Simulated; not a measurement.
## Stress against strain in InSe

```yaml
crystal:
  lattice:
    - [2.00000, 1.15470, 8.31667]
    - [-2.00000, 1.15470, 8.31667]
    - [0.00000, -2.30940, 8.31667]
  atoms:
    - { symbol: In, position: [0.00000, 0.00000, 0.00000] }
    - { symbol: In, position: [0.11220, 0.11220, 0.11220] }
    - { symbol: Se, position: [0.61550, 0.61550, 0.61550] }
    - { symbol: Se, position: [0.83000, 0.83000, 0.83000] }
```

Atoms are numbered in the order listed.

The cell is COD entry 1534648, which may be a prediction rather than a measurement; nothing was relaxed.

Spin–orbit coupling is left out, though it moves levels of the heavy atoms by tenths of an eV or more.

Level of theory: DFT, PBEsol, all-electron LAPW, scalar-relativistic.

The runs use a Γ-centred 7×7×7 k mesh, Fermi–Dirac smearing of 0.01 eV, basis error target 1 meV/atom, no spin polarisation.

The strain is applied along the Cartesian axes of the cell as listed (the other components stay zero). Fractional coordinates are held (clamped ions).

σ is the change of stress from the unstrained cell, whose pressure is 0.26 GPa (positive in compression); in σ tension is positive, so slopes are stress–strain coefficients at that pressure.

Only quantities that a quadratic follows smoothly over the whole series are listed; rougher ones are left out.

```tsv
εzz	σzz (GPa)	σxx (GPa)
-0.0300	-3.02	-0.99
-0.0200	-1.94	-0.64
0.0000	0.00	0.00
0.0100	0.87	0.29
0.0200	1.69	0.56
0.0300	2.45	0.82
```

Problem. Fit the series and read off the stiffness at zero strain.

Solution. Least-squares fits y = p0 + p1 x + p2 x² to the rows give σzz (GPa): p1 = 91, p2 = -310; σxx (GPa): p1 = 30.1, p2 = -93. So C33 = 91 GPa and C13 = 30 GPa, for these axes.

Problem. One run, at εzz = -0.0100, is withheld. Predict its row.

Solution. The fits give -0.94, -0.31; the run gave -0.94, -0.31.

Timing: 7 timed runs behind this (inputs of 4 atoms) took 86 s to 2 min of wall time each (median 1.8 min), on one thread of Intel Xeon 6975P-C (Granite Rapids) or Intel Xeon Platinum 8488C (Sapphire Rapids). Launch command: `dft run input.yaml --threads 1 --pin off --max-ram 6144MiB --backend cpu --events-out ev --progress --plain --runs-dir out`. The hosts were shared with other jobs. The program was a development build.
